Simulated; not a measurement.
Sn vacancy in GdSn2

Computed with a plane-wave PAW code (scalar-relativistic, PAW set soft_2): PBEsol, collinear spin, 420 eV cutoff, k-mesh 3×3×3.

The relaxed host crystal (no gap at this level of theory):

```
CELL_PARAMETERS angstrom
4.42275 0.00000 -0.00345
0.00000 4.30625 0.00000
-2.20664 0.00000 8.08225
ATOMIC_POSITIONS crystal
Gd 0.59812 0.75000 0.69656
Gd 0.40188 0.25000 0.30344
Sn 0.24849 0.75000 0.99706
Sn 0.75151 0.25000 0.00294
Sn 0.93653 0.75000 0.37249
Sn 0.06347 0.25000 0.62751
```

Supercell of 24 atoms, rows of the matrix [[0,2,0],[2,0,0],[-1,-1,-1]] times the cell vectors; Sn vacancy at (0.248, 0.750, 0.997) in fractions of the cell above. Atoms are relaxed at the host's cell.

**Question.** How does the lattice relax around the defect?

**Answer.** Distances from the empty Sn site (Å), by shell of the perfect crystal:

```
shell  perfect crystal    relaxed, charge 0
 4 Sn             3.09  3.06 (3.04 to 3.07)
 4 Gd             3.28  3.28 (3.28 to 3.29)
 2 Sn             3.68                 3.67
```

```
charge  moment of the cell (μB)  gap of the cell on the mesh (eV)
     0                    56.59                              0.00
```

At charge 0 the unpaired electrons sit on atoms with moments (μB): 8 Gd of 6.99.

Formation energy of the neutral defect: 1.57 eV, taking atoms from and to the elements' standard states (no corrections for gases), so it belongs to those chemical potentials alone.

Caveats: Gd without a U keeps its half-filled shell, but its 4f levels lie too near the Fermi level; open f or d shells may hold a state above the lowest; small supercell, so energies and levels can be off by tenths of an eV; the atoms kept the symmetry of the start, so a distorted state could lie lower.

Wall times, where recorded: PBEsol single point (24 atoms), 2.2 min; PBEsol cell relaxation (6 atoms), 3.3 min; PBEsol relaxation (23 atoms), 12 min. They ran on 8 threads of Arm Neoverse N1. Launch command: `dft run input.yaml --threads 8 --pin off --max-ram 14336MiB --backend cpu --events-out ev --progress --plain --runs-dir out`. Each time covers all that its run computed. The machines were shared with other jobs. The program was a development build.
